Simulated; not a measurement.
Input and command of a calculation (plane waves; scalar-relativistic PAW potentials unless the input names others):

```yaml
crystal:
  lattice:
    - [2.41316209, 0.0, 0.0]
    - [-1.20658104, 2.08985967, 0.0]
    - [0.0, 0.0, 3.96661575]
  atoms:
    - { symbol: Ti, position: [0.3333333333, 0.6666666667, 0.25] }
    - { symbol: Ti, position: [0.6666666667, 0.3333333333, 0.75] }
basis:
  ecutwfc: 420
kpoints:
  mp_grid: { grid: [24, 24, 14] }
hamiltonian:
  xc: pbesol
scf:
  occupations: { method: gaussian, width: 0.15 }
  max_iter: 60
output:
  forces: true
  eigenvalues: true
  stress: true
```

```bash
dft run input.yaml --threads 2 --pin off --max-ram 5120MiB --backend cpu --events-out ev --progress --plain --runs-dir out
```

Abridged log:
```
Pseudopotentials: kind: paw
Pseudopotential: Ti, paw, valence charge 12, recommended cutoff 420 eV (normal)
Functional definition: PBEsol
Crystal: 2 atoms, lattice volume = 20.004 Å³
Basis set: ecut = 420 eV, 379 PW (Γ), exchange–correlation on 36×36×54 points (8 copies of the dense FFT grid, shifted against one another)
Bands: 16, of which v1, the nominal top of the filled ones, is band 12 counted from 1 (11 counted from 0)
Symmetry: 24 space group operations
Space group: P63/mmc (ITA 194), of the structure as read, at distance tolerance 2.7e-5 Å
k-points: 488 of 8064
Initial density: superposition of atomic densities (neutral atoms: chi_scale 0, normalization atom), corrected by the library's trained network
Initial wavefunctions: pseudopotential atomic-orbital guess
Functional: x = pbesol(κ = 0.804, μ = 0.12345679), c = pbesol(β = 0.046)
SCF iter   1: F=—  HF=-4943.800919 eV  |F-HF|=—  |Δ(HF+E_count)|=         —  Δρ=2.30e-2  dr2=8.06e-2  ethr=1.77e-3  ⟨swp⟩=3.9  Hψ=33527  notcnv=0
SCF iter   2: F=—  HF=-4943.775548 eV  |F-HF|=—  |Δ(HF+E_count)|=   2.54e-2  Δρ=1.14e-2  dr2=2.00e-2  ethr=3.36e-4  ⟨swp⟩=2.7  Hψ=15656  notcnv=0  defer=15
SCF iter   3: F=—  HF=-4943.768186 eV  |F-HF|=—  |Δ(HF+E_count)|=   7.36e-3  Δρ=8.34e-4  dr2=5.70e-5  ethr=8.33e-5  ⟨swp⟩=2.7  Hψ=15142  notcnv=0  defer=15
SCF iter   4: F=—  HF=-4943.768196 eV  |F-HF|=—  |Δ(HF+E_count)|=   1.06e-5  Δρ=5.50e-5  dr2=3.48e-7  ethr=2.38e-7  ⟨swp⟩=2.9  Hψ=13603  notcnv=0  defer=15
SCF iter   5: F=-4943.768197 eV  HF=-4943.768197 eV  |F-HF|=5.13e-8  |Δ(HF+E_count)|=   1.18e-6  Δρ=2.51e-5  dr2=7.34e-8  ethr=1.45e-9  ⟨swp⟩=2.0  Hψ=13670  notcnv=0  defer=15
SCF iter   6: F=-4943.768197 eV  HF=-4943.768197 eV  |F-HF|=1.76e-10  |Δ(HF+E_count)|=   3.04e-8  Δρ=2.02e-6  dr2=3.41e-10  ethr=3.06e-10  ⟨swp⟩=1.8  Hψ=24967  notcnv=0
SCF 1 converged in 6 iterations: F = -4943.768197 eV  dr2 = 3.41e-10
SCF converged after 6 iterations
Free energy (F): -4943.768197 eV
Harris-Foulkes:  -4943.768197 eV  (|F-HF|=1.76e-10)
Internal energy: -4943.748045 eV  (E = F + TS)
E sigma→0 (E₀):  -4943.758121 eV
Entropy (-TS):   -0.020152 eV (-10.076 meV/atom)
Fermi energy:    24.328897 eV
--- Forces (eV/Å), atoms counted from 1 ---
  atom   1  Ti     0.00000000     0.00000000     0.00000000
  atom   2  Ti     0.00000000     0.00000000     0.00000000
--- Stress (GPa, compression-positive) ---
      131.118831       0.000000       0.000000
        0.000000     131.118831       0.000000
        0.000000       0.000000     144.245526
  P = ⅓ Tr σ = 135.4944 GPa (1354.944 kbar)
```

Question: The run was meant for a cell not far from equilibrium. What is wrong with this input?

Answer: The fault is a lattice far too small (lattice vectors times 0.800). Setting it back cures it. The run converged all the same, with an energy at zero smearing 1.9 eV/atom above the reference's, pressure 135.49 GPa, largest force 0.000 eV/Å, no gap on the mesh, so convergence alone doesn't show that an input is right. A reference run of the cell with lattice vectors 3.0165 0.0000 0.0000; -1.5082 2.6123 0.0000; 0.0000 0.0000 4.9583 Å and the atoms in their places converged with pressure -13.95 GPa, largest force 0.000 eV/Å, no gap on the mesh.

Time: 1.9 s on 2 threads of AMD EPYC 9R45 96-Core Processor (Zen 5), with other jobs on the host, peak memory 0.46 GiB.